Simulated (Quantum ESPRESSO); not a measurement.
# CuO (P-1) in Quantum ESPRESSO: further runs

One crystal, CuO, is run at these levels: PBEsol, LDA; tasks: band structure.

Everything below comes from runs of Quantum ESPRESSO 7.5. Logs are shortened: lines on timing, memory, paths and dates and some standing lists are left out, and cuts for length are marked.

### Step 1. The crystal as given

The typed cell holds 4 atoms: a = 2.880 Å, b = 2.880 Å, c = 5.176 Å, α = 89.81°, β = 89.81°, γ = 89.22°.

The cell comes from a database or a generator and needn't be the stable form of this composition.

### Step 2. Band structure, PBEsol

File pw.in:

```
&CONTROL
  calculation = 'scf'
  prefix = 'pwscf'
  outdir = './tmp'
  pseudo_dir = './pseudo'
  tprnfor = .true.
  tstress = .true.
  disk_io = 'low'
/
&SYSTEM
  ibrav = 0
  celldm(1) = 8
  nat = 4
  ntyp = 2
  ecutwfc = 56
  ecutrho = 448
  nbnd = 34
  occupations = 'smearing'
  smearing = 'fd'
  degauss = 0.00367493
/
&ELECTRONS
  conv_thr = 8d-10
  electron_maxstep = 120
  mixing_beta = 0.5
/
ATOMIC_SPECIES
Cu    63.5460 cu_pbesol_v1.2.uspp.F.UPF
O     15.9990 o_pbesol_v1.2.uspp.F.UPF
CELL_PARAMETERS alat
  0.6801835246709   0.0000000000000   0.0000000000000
  0.0092296014442   0.6801312065874   0.0000000000000
  0.0041326860689   0.0040735174448   1.2227329268788
ATOMIC_POSITIONS crystal
Cu     0.0000000000    0.5000000000    0.0000000000
Cu     0.5000000000    0.0000000000    0.5000000000
O      0.9984239700    0.0016717800    0.7498871000
O      0.0015760300    0.9983282200    0.2501129000
K_POINTS automatic
9 9 5 0 0 0
```

File bands.in:

```
&CONTROL
  calculation = 'bands'
  prefix = 'pwscf'
  outdir = './tmp'
  pseudo_dir = './pseudo'
  disk_io = 'low'
  verbosity = 'high'
/
&SYSTEM
  ibrav = 0
  celldm(1) = 8
  nat = 4
  ntyp = 2
  ecutwfc = 56
  ecutrho = 448
  nbnd = 34
  occupations = 'smearing'
  smearing = 'fd'
  degauss = 0.00367493
/
&ELECTRONS
  conv_thr = 1d-08
  electron_maxstep = 120
  mixing_beta = 0.5
  diago_full_acc = .true.
  startingwfc = 'random'
/
ATOMIC_SPECIES
Cu    63.5460 cu_pbesol_v1.2.uspp.F.UPF
O     15.9990 o_pbesol_v1.2.uspp.F.UPF
CELL_PARAMETERS alat
  0.6801835246709   0.0000000000000   0.0000000000000
  0.0092296014442   0.6801312065874   0.0000000000000
  0.0041326860689   0.0040735174448   1.2227329268788
ATOMIC_POSITIONS crystal
Cu     0.0000000000    0.5000000000    0.0000000000
Cu     0.5000000000    0.0000000000    0.5000000000
O      0.9984239700    0.0016717800    0.7498871000
O      0.0015760300    0.9983282200    0.2501129000
K_POINTS crystal
60
 0.0000000000  0.0000000000  0.0000000000 1
 0.0555555556  0.0555555556  0.0000000000 1
 0.1111111111  0.1111111111  0.0000000000 1
 0.1666666667  0.1666666667  0.0000000000 1
 0.2222222222  0.2222222222  0.0000000000 1
 0.2777777778  0.2777777778  0.0000000000 1
 0.3333333333  0.3333333333  0.0000000000 1
 0.3888888889  0.3888888889  0.0000000000 1
 0.4444444444  0.4444444444  0.0000000000 1
 0.5000000000  0.5000000000  0.0000000000 1
 0.5003093515  0.5003093515  0.1646738522 1
 0.5006187031  0.5006187031  0.3293477045 1
 0.5009280546  0.5009280546  0.4940215567 1
 0.5000000000  0.5000000000  0.5000000000 1
 0.5075950467  0.4924049533  0.5000000000 1
 0.4924049533 -0.4924049533  0.5000000000 1
 0.4376932918 -0.4376932918  0.5000000000 1
 0.3829816303 -0.3829816303  0.5000000000 1
 0.3282699688 -0.3282699688  0.5000000000 1
 0.2735583074 -0.2735583074  0.5000000000 1
 0.2188466459 -0.2188466459  0.5000000000 1
 0.1641349844 -0.1641349844  0.5000000000 1
 0.1094233229 -0.1094233229  0.5000000000 1
 0.0547116615 -0.0547116615  0.5000000000 1
 0.0000000000  0.0000000000  0.5000000000 1
 0.0554524384  0.0554524384  0.5006642715 1
 0.1109048768  0.1109048768  0.5013285430 1
 0.1663573151  0.1663573151  0.5019928144 1
 0.2218097535  0.2218097535  0.5026570859 1
 0.2772621919  0.2772621919  0.5033213574 1
 0.3327146303  0.3327146303  0.5039856289 1
 0.3881670687  0.3881670687  0.5046499004 1
 0.4436195070  0.4436195070  0.5053141718 1
 0.4990719454  0.4990719454  0.5059784433 1
 0.5000000000  0.5000000000  0.0000000000 1
 0.5066808622  0.4933191378  0.0000000000 1
 0.4933191378 -0.4933191378  0.0000000000 1
 0.4385059003 -0.4385059003  0.0000000000 1
 0.3836926628 -0.3836926628  0.0000000000 1
 0.3288794252 -0.3288794252  0.0000000000 1
 0.2740661877 -0.2740661877  0.0000000000 1
 0.2192529502 -0.2192529502  0.0000000000 1
 0.1644397126 -0.1644397126  0.0000000000 1
 0.1096264751 -0.1096264751  0.0000000000 1
 0.0548132375 -0.0548132375  0.0000000000 1
 0.0000000000  0.0000000000  0.0000000000 1
 0.0833333333  0.0000000000  0.0000000000 1
 0.1666666667  0.0000000000  0.0000000000 1
 0.2500000000  0.0000000000  0.0000000000 1
 0.3333333333  0.0000000000  0.0000000000 1
 0.4166666667  0.0000000000  0.0000000000 1
 0.5000000000  0.0000000000  0.0000000000 1
 0.5000000000  0.0000000000  0.5000000000 1
 0.4285714286  0.0000000000  0.4285714286 1
 0.3571428571  0.0000000000  0.3571428571 1
 0.2857142857  0.0000000000  0.2857142857 1
 0.2142857143  0.0000000000  0.2142857143 1
 0.1428571429  0.0000000000  0.1428571429 1
 0.0714285714  0.0000000000  0.0714285714 1
 0.0000000000  0.0000000000  0.0000000000 1
```

Potentials or basis: GBRV 1.5 PBEsol.

On the command line:

```bash
$ OMP_NUM_THREADS=1 mpirun -n 2 pw.x -nk 2 -in pw.in > pw.out
$ OMP_NUM_THREADS=1 mpirun -n 2 pw.x -nk 2 -in bands.in > bands.out
```

pw.out:

```text
This program is part of the open-source Quantum ESPRESSO suite
     for quantum simulation of materials; please cite
[... 13 lines left out ...]
     --------------------
     sticks:   dense  smooth     PW     G-vecs:    dense   smooth      PW
     Sum        1063     525    161                46397    16359    2755

     Using Slab Decomposition

     bravais-lattice index     =            0
     lattice parameter (alat)  =       8.0000  a.u.
     unit-cell volume          =     289.6146 (a.u.)^3
     number of atoms/cell      =            4
     number of atomic types    =            2
     number of electrons       =        50.00
     number of Kohn-Sham states=           34
     kinetic-energy cutoff     =      56.0000  Ry
     charge density cutoff     =     448.0000  Ry
     scf convergence threshold =      8.0E-10
     mixing beta               =       0.5000
     number of iterations used =            8  plain     mixing
     Exchange-correlation= SLA  PW   PSX  PSC
                           (   1   4  10   8   0   0   0)

     celldm(1)=   8.000000  celldm(2)=   0.000000  celldm(3)=   0.000000
     celldm(4)=   0.000000  celldm(5)=   0.000000  celldm(6)=   0.000000

     crystal axes: (cart. coord. in units of alat)
               a(1) = (   0.680184   0.000000   0.000000 )
               a(2) = (   0.009230   0.680131   0.000000 )
               a(3) = (   0.004133   0.004074   1.222733 )

     reciprocal axes: (cart. coord. in units 2 pi/alat)
               b(1) = (  1.470191 -0.019951 -0.004903 )
               b(2) = (  0.000000  1.470305 -0.004898 )
               b(3) = (  0.000000  0.000000  0.817840 )

     PseudoPot. # 1 for Cu read from file:
     cu_pbesol_v1.2.uspp.F.UPF
     Pseudo is Ultrasoft + core correction, Zval = 19.0
     Generated by new atomic code, or converted to UPF format
     Using radial grid of  867 points,  6 beta functions with:
                l(1) =   0
                l(2) =   0
                l(3) =   1
                l(4) =   1
                l(5) =   2
                l(6) =   2
     Q(r) pseudized with  8 coefficients,  rinner =    1.150   1.150   1.150
                                                       1.150   1.150

     PseudoPot. # 2 for O  read from file:
     o_pbesol_v1.2.uspp.F.UPF
     Pseudo is Ultrasoft + core correction, Zval =  6.0
     Generated by new atomic code, or converted to UPF format
     Using radial grid of  737 points,  5 beta functions with:
                l(1) =   0
                l(2) =   0
                l(3) =   1
                l(4) =   1
                l(5) =   2
     Q(r) pseudized with  8 coefficients,  rinner =    0.900   0.900   0.900
                                                       0.900   0.900

     atomic species   valence    mass     pseudopotential
     Cu               19.00    63.54600     Cu( 1.00)
     O                 6.00    15.99900     O ( 1.00)

      2 Sym. Ops., with inversion, found

   Cartesian axes

     site n.     atom                  positions (alat units)
         1        Cu     tau(   1) = (   0.0046148   0.3400656   0.0000000  )
         2        Cu     tau(   2) = (   0.3421581   0.0020368   0.6113665  )
         3        O      tau(   3) = (   0.6822260   0.0041917   0.9169116  )
         4        O      tau(   4) = (   0.0113198   0.6800130   0.3058213  )

     number of k points=   203  Fermi-Dirac smearing, width (Ry)=  0.0037

     Number of k-points >= 100: set verbosity='high' to print them.

     Dense  grid:    46397 G-vectors     FFT dimensions: (  40,  40,  72)

     Smooth grid:    16359 G-vectors     FFT dimensions: (  25,  25,  48)

     Check: negative core charge=   -0.000002

     Initial potential from superposition of free atoms

     starting charge      48.0000, renormalised to      50.0000
     Starting wfcs are   34 randomized atomic wfcs

     Self-consistent Calculation

     iteration #  1     ecut=    56.00 Ry     beta= 0.50
     Davidson diagonalization with overlap
     ethr =  1.00E-02,  avg # of iterations =  4.4

     total energy              =    -868.35324456 Ry
     estimated scf accuracy    <       5.53439268 Ry

     iteration #  2     ecut=    56.00 Ry     beta= 0.50
     Davidson diagonalization with overlap
     ethr =  1.00E-02,  avg # of iterations =  3.0

     total energy              =    -870.38282284 Ry
     estimated scf accuracy    <      10.10219212 Ry

     iteration #  3     ecut=    56.00 Ry     beta= 0.50
     Davidson diagonalization with overlap
     ethr =  1.00E-02,  avg # of iterations =  2.0

     total energy              =    -871.32784109 Ry
     estimated scf accuracy    <       0.47165856 Ry

     iteration #  4     ecut=    56.00 Ry     beta= 0.50
     Davidson diagonalization with overlap
     ethr =  9.43E-04,  avg # of iterations =  2.1

     total energy              =    -871.37304234 Ry
     estimated scf accuracy    <       0.06169520 Ry

     iteration #  5     ecut=    56.00 Ry     beta= 0.50
     Davidson diagonalization with overlap
     ethr =  1.23E-04,  avg # of iterations =  2.2

     total energy              =    -871.36959003 Ry
     estimated scf accuracy    <       0.03650802 Ry

     iteration #  6     ecut=    56.00 Ry     beta= 0.50
     Davidson diagonalization with overlap
     ethr =  7.30E-05,  avg # of iterations =  1.5

     total energy              =    -871.36845876 Ry
     estimated scf accuracy    <       0.01442060 Ry

     iteration #  7     ecut=    56.00 Ry     beta= 0.50
     Davidson diagonalization with overlap
     ethr =  2.88E-05,  avg # of iterations =  2.1
[... 25 lines left out ...]
     iteration # 11     ecut=    56.00 Ry     beta= 0.50
     Davidson diagonalization with overlap
     ethr =  4.35E-07,  avg # of iterations =  2.0

     total energy              =    -871.36802058 Ry
     estimated scf accuracy    <       0.00001746 Ry

     iteration # 12     ecut=    56.00 Ry     beta= 0.50
     Davidson diagonalization with overlap
     ethr =  3.49E-08,  avg # of iterations =  2.1

     total energy              =    -871.36802296 Ry
     estimated scf accuracy    <       0.00000146 Ry

     iteration # 13     ecut=    56.00 Ry     beta= 0.50
     Davidson diagonalization with overlap
     ethr =  2.92E-09,  avg # of iterations =  2.2

     total energy              =    -871.36802304 Ry
     estimated scf accuracy    <       0.00000027 Ry

     iteration # 14     ecut=    56.00 Ry     beta= 0.50
     Davidson diagonalization with overlap
     ethr =  5.35E-10,  avg # of iterations =  2.0

     total energy              =    -871.36802308 Ry
     estimated scf accuracy    <          5.4E-09 Ry

     iteration # 15     ecut=    56.00 Ry     beta= 0.50
     Davidson diagonalization with overlap
     ethr =  1.09E-11,  avg # of iterations =  3.2

     End of self-consistent calculation

     Number of k-points >= 100: set verbosity='high' to print the bands.

     the Fermi energy is    10.9151 ev

!    total energy              =    -871.36802308 Ry
     estimated scf accuracy    <          7.4E-10 Ry
     smearing contrib. (-TS)   =      -0.00141248 Ry
     internal energy E=F+TS    =    -871.36661060 Ry

     The total energy is F=E-TS. E is the sum of the following terms:
     one-electron contribution =    -646.95458834 Ry
     hartree contribution      =     348.40234312 Ry
     xc contribution           =     -90.97943519 Ry
     ewald contribution        =    -481.83493019 Ry

     convergence has been achieved in  15 iterations

     Forces acting on atoms (cartesian axes, Ry/au):

     atom    1 type  1   force =     0.00000000    0.00000000    0.00000000
     atom    2 type  1   force =     0.00000000    0.00000000    0.00000000
     atom    3 type  2   force =     0.00018896   -0.00024721    0.00037136
     atom    4 type  2   force =    -0.00018896    0.00024721   -0.00037136

     Total force =     0.000685     Total SCF correction =     0.000012

     Computing stress (Cartesian axis) and pressure

          total   stress  (Ry/bohr**3)                   (kbar)     P=      -13.82
  -0.00001412  -0.00000567  -0.00000070           -2.08       -0.83       -0.10
  -0.00000567  -0.00001700   0.00000016           -0.83       -2.50        0.02
  -0.00000070   0.00000016  -0.00025074           -0.10        0.02      -36.89

=------------------------------------------------------------------------------=
   JOB DONE.
=------------------------------------------------------------------------------=
```

It took 3.1 min on 2 MPI ranks of Intel Xeon Platinum 8488C (Sapphire Rapids), shared host; peak memory 0.5 GiB.

What came out:

```
Free energy            : -11855.5659 eV
Pressure               : -1.4 GPa
Largest force          : 0.012 eV/Å
Band gap on the k mesh : none (metal or under the smearing width)
```

Forces in eV/Å, atoms in the order of the input:
```
Cu   0.000  0.000  0.000
Cu   0.000  0.000  0.000
O    0.005 -0.006  0.010
O   -0.005  0.006 -0.010
```

Levels at the corners of the path, in eV from the Fermi level:
```csv
point,band 23,band 24,band 25,band 26,band 27,band 28
Γ,-2.37,-2.08,0.68,0.71,1.40,6.00
Y,-1.58,-1.20,-1.19,1.21,1.95,6.96
F,-1.42,-1.42,-0.47,-0.42,3.78,3.86
L,-1.42,-1.42,-0.44,-0.44,3.82,3.82
I,-1.42,-1.42,-0.44,-0.44,3.82,3.82
I1,-1.42,-1.42,-0.44,-0.44,3.82,3.82
Z,-1.59,-1.59,0.10,0.11,3.48,3.48
F1,-1.42,-1.42,-0.47,-0.42,3.78,3.86
Y,-1.58,-1.20,-1.19,1.21,1.95,6.96
X1,-1.58,-1.20,-1.19,1.21,1.96,6.96
X,-1.58,-1.20,-1.19,1.21,1.96,6.96
Γ,-2.37,-2.08,0.68,0.71,1.40,6.00
N,-1.61,-1.55,0.24,0.47,3.32,5.94
M,-2.09,-1.85,-0.10,0.70,4.08,5.88
Γ,-2.37,-2.08,0.68,0.71,1.40,6.00
```

Caveat: the run has no spin polarisation; semilocal functionals often make such compounds metallic where correlation or magnetic order opens a gap, which also shifts bond lengths.

### Step 3. Band structure, LDA

pw.in, as its differences from that of step 2:

```diff
@@ -27,4 +27,4 @@
 ATOMIC_SPECIES
-Cu    63.5460 cu_pbesol_v1.2.uspp.F.UPF
-O     15.9990 o_pbesol_v1.2.uspp.F.UPF
+Cu    63.5460 cu_lda_v1.2.uspp.F.UPF
+O     15.9990 o_lda_v1.2.uspp.F.UPF
 CELL_PARAMETERS alat
```

bands.in, as its differences from that of step 2:

```diff
@@ -28,4 +28,4 @@
 ATOMIC_SPECIES
-Cu    63.5460 cu_pbesol_v1.2.uspp.F.UPF
-O     15.9990 o_pbesol_v1.2.uspp.F.UPF
+Cu    63.5460 cu_lda_v1.2.uspp.F.UPF
+O     15.9990 o_lda_v1.2.uspp.F.UPF
 CELL_PARAMETERS alat
```

Potentials or basis: GBRV 1.5 LDA.

On the command line:

```bash
$ OMP_NUM_THREADS=1 mpirun -n 2 pw.x -nk 2 -in pw.in > pw.out
$ OMP_NUM_THREADS=1 mpirun -n 2 pw.x -nk 2 -in bands.in > bands.out
```

pw.out:

```text
This program is part of the open-source Quantum ESPRESSO suite
     for quantum simulation of materials; please cite
         "P. Giannozzi et al., J. Phys.:Condens. Matter 21 395502 (2009);
         "P. Giannozzi et al., J. Phys.:Condens. Matter 29 465901 (2017);
         "P. Giannozzi et al., J. Chem. Phys. 152 154105 (2020);
     in publications or presentations arising from this work. More details at

     Message from routine setup:
     using ibrav=0 with symmetry is DISCOURAGED, use correct ibrav instead

     K-points division:     npool     =       2
     Subspace diagonalization in iterative solution of the eigenvalue problem:
     a serial algorithm will be used

     G-vector sticks info
     --------------------
     sticks:   dense  smooth     PW     G-vecs:    dense   smooth      PW
     Sum        1063     525    161                46397    16359    2755

     Using Slab Decomposition

     bravais-lattice index     =            0
[... 191 lines left out ...]
     Davidson diagonalization with overlap
     ethr =  4.82E-12,  avg # of iterations =  2.2

     End of self-consistent calculation

     Number of k-points >= 100: set verbosity='high' to print the bands.

     the Fermi energy is    10.6198 ev

!    total energy              =    -871.55837727 Ry
     estimated scf accuracy    <          6.0E-12 Ry
     smearing contrib. (-TS)   =      -0.00141635 Ry
     internal energy E=F+TS    =    -871.55696092 Ry

     The total energy is F=E-TS. E is the sum of the following terms:
     one-electron contribution =    -647.25346709 Ry
     hartree contribution      =     348.14265463 Ry
     xc contribution           =     -90.61121828 Ry
     ewald contribution        =    -481.83493019 Ry

     convergence has been achieved in  16 iterations

     Forces acting on atoms (cartesian axes, Ry/au):

     atom    1 type  1   force =     0.00000000    0.00000000    0.00000000
     atom    2 type  1   force =     0.00000000    0.00000000    0.00000000
     atom    3 type  2   force =     0.00027025   -0.00032755    0.00035916
     atom    4 type  2   force =    -0.00027025    0.00032755   -0.00035916

     Total force =     0.000787     Total SCF correction =     0.000002

     Computing stress (Cartesian axis) and pressure

          total   stress  (Ry/bohr**3)                   (kbar)     P=      -76.13
  -0.00039585  -0.00000950  -0.00000211          -58.23       -1.40       -0.31
  -0.00000950  -0.00039821  -0.00000135           -1.40      -58.58       -0.20
  -0.00000211  -0.00000135  -0.00075851           -0.31       -0.20     -111.58

=------------------------------------------------------------------------------=
   JOB DONE.
=------------------------------------------------------------------------------=
```

Wall time 3 min (2 MPI ranks of Intel Xeon Platinum 8488C (Sapphire Rapids), shared host); peak memory 0.5 GiB.

Results:

```yaml
Free_energy: -11858.1558 eV
Pressure: -7.6 GPa
Largest_force: 0.014 eV/Å
Band_gap_on_the_k_mesh: none (metal or under the smearing width)
```

Forces on the atoms (eV/Å):
```
Cu   0.000  0.000  0.000
Cu   0.000  0.000  0.000
O    0.007 -0.008  0.009
O   -0.007  0.008 -0.009
```

Stress tensor (GPa, compression positive):
```
 -5.82  -0.14  -0.03
 -0.14  -5.86  -0.02
 -0.03  -0.02 -11.16
```

Levels at the corners of the path, in eV from the Fermi level:
| point | band 23 | band 24 | band 25 | band 26 | band 27 | band 28 |
| --- | --- | --- | --- | --- | --- | --- |
| Γ | -2.38 | -2.09 | 0.68 | 0.71 | 1.46 | 6.06 |
| Y | -1.59 | -1.20 | -1.19 | 1.21 | 1.96 | 6.93 |
| F | -1.42 | -1.42 | -0.47 | -0.42 | 3.79 | 3.87 |
| L | -1.42 | -1.42 | -0.45 | -0.44 | 3.83 | 3.83 |
| I | -1.43 | -1.42 | -0.45 | -0.44 | 3.83 | 3.83 |
| I1 | -1.43 | -1.42 | -0.45 | -0.44 | 3.83 | 3.83 |
| Z | -1.58 | -1.58 | 0.10 | 0.10 | 3.52 | 3.53 |
| F1 | -1.42 | -1.42 | -0.47 | -0.42 | 3.79 | 3.87 |
| Y | -1.59 | -1.20 | -1.19 | 1.21 | 1.96 | 6.93 |
| X1 | -1.59 | -1.20 | -1.20 | 1.20 | 1.97 | 6.93 |
| X | -1.59 | -1.20 | -1.20 | 1.20 | 1.97 | 6.93 |
| Γ | -2.38 | -2.09 | 0.68 | 0.71 | 1.46 | 6.06 |
| N | -1.62 | -1.55 | 0.24 | 0.47 | 3.30 | 5.93 |
| M | -2.09 | -1.86 | -0.10 | 0.70 | 4.08 | 5.85 |
| Γ | -2.38 | -2.09 | 0.68 | 0.71 | 1.46 | 6.06 |

Caveat: the run has no spin polarisation; semilocal functionals often make such compounds metallic where correlation or magnetic order opens a gap, which also shifts bond lengths. With open d or f shells a metallic result of LDA can be an artefact of self-interaction; +U or a hybrid may open a gap.

### Step 4. The reference run

An earlier run on the cell as given: functional PBEsol; potentials or basis GBRV 1.5 PBEsol; cutoff 762 eV; density cutoff 6095 eV; k mesh 9 × 9 × 5; occupations fermi-dirac, width 0.05 eV; no spin polarisation.

* Pressure: -1.4 GPa
* Largest force: 0.012 eV/Å
* Band gap on the k mesh: none (metal or under the smearing width)

### Step 5. Overview

| task | level | potentials or basis | form of the LDA correlation | gap on the mesh (eV) | pressure (GPa) | largest force (eV/Å) |
| --- | --- | --- | --- | --- | --- | --- |
| band structure | PBEsol | GBRV 1.5 PBEsol | - | none | -1.4 | 0.01 |
| band structure | LDA | GBRV 1.5 LDA | PZ81 | none | -7.6 | 0.01 |
| single point | PBEsol | GBRV 1.5 PBEsol | - | none | -1.4 | 0.01 |

Alike in all rows: no spin polarisation; cell as given; k mesh 9 × 9 × 5; cutoff (eV) 762; smearing fermi-dirac 0.05 eV.

Caveats: the run has no spin polarisation; semilocal functionals often make such compounds metallic where correlation or magnetic order opens a gap, which also shifts bond lengths.

Absolute energies hang on the potentials; compare differences alone.
